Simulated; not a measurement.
**Pb: the effect of target pressure**

Pb:

```
Pb
1.0
     3.48000    0.00000    0.00000
    -1.74000    3.01377    0.00000
     0.00000    0.00000    5.59000
Pb
2
Direct
  0.66667 0.33333 0.75000
  0.33333 0.66667 0.25000
```

This isn't the form of Pb at room conditions, which is fcc.

Alike in all runs:

| Item | Value |
| --- | --- |
| Program | unnamed code |
| Task | relaxation of cell and atoms |
| Functional | PBEsol |
| Potentials or basis | all-electron LAPW, scalar-relativistic |
| Basis error allowed | 0.001 eV/atom |
| k mesh | 9 × 9 × 5 |
| Occupations | fermi-dirac, width 0.05 eV |
| Spin | no spin polarisation |

Each run relaxes the cell or the atoms first.

```csv
target pressure,target pressure,relaxed volume (Å³/atom)
0 GPa,-,29.81
2 GPa,2 GPa,28.71
5 GPa,5 GPa,27.43
10 GPa,10 GPa,25.82
20 GPa,20 GPa,?
30 GPa,30 GPa,22.10
```

**Question.** What does the run with target pressure 20 GPa give?

**Answer.** Relaxed volume 23.61 Å³/atom.

Worked out: In Murnaghan's law V^(-B') rises as a straight line in P. The other rows fit best with B' = 4.1, V0 = 29.79 Å³/atom and B0 = 51 GPa, which gives 23.60 Å³/atom at 20 GPa, against the run's 23.61.

Caveats: the volume moved by over 15 % (some runs).

Time and hardware: 6 timed runs behind this (PBEsol cell relaxation; inputs of 2 atoms) took 38 to 59 s of wall time each (median 41 s), on one thread of Arm Neoverse V2. Launch command: `dft run input.yaml --threads 1 --pin off --max-ram 3072MiB --backend cpu --events-out ev --progress --plain --runs-dir out`. The hosts were shared with other jobs. The program was a development build.
